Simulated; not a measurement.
GaSe:

```xyz
4
Lattice="1.8871 1.0895 8.7047 -1.8871 1.0895 8.7047 0.0000 -2.1790 8.7047" Properties=species:S:1:pos:R:3 pbc="T T T"
Se    0.0000    0.0000   15.0411
Se    0.0000    0.0000   19.7859
Ga    0.0000    0.0000   24.9008
Ga    0.0000    0.0000    1.2225
```

Measurements of this composition are mostly on another form, of space group No. 187.

Base run:

- Program: an electronic-structure code
- Functional: PBE
- Potentials or basis: built-in PAW
- Cutoff: 420 eV (not typed: the program's choice for these potentials)
- k mesh: 8 × 8 × 8
- Occupations: fermi-dirac, width 0.05 eV
- Spin: no spin polarisation

Its results: band gap on the k mesh 1.34 eV, direct; pressure 1.9 GPa; largest force 0.279 eV/Å.

Question: The run is repeated on the same cell with these changes: functional from PBE to PBEsol. What comes out?

Answer: Band gap on the k mesh 1.26 eV, direct; pressure -0.5 GPa; largest force 0.052 eV/Å.

PBEsol binds more tightly than PBE, so the same cell stands under less pressure.

Caveats: the PAW data sets come from PBE, with cores solved anew for the run's functional, which leaves a small shift of forces and pressure (some runs).

Wall times with 4 atoms in the input: PBE band structure, 31 s; PBEsol band structure, 32 s. They ran on one thread of Intel Xeon at 2.3 GHz. Each time covers all that its run computed. The hosts were shared, so the times are rough. The program was a development build.
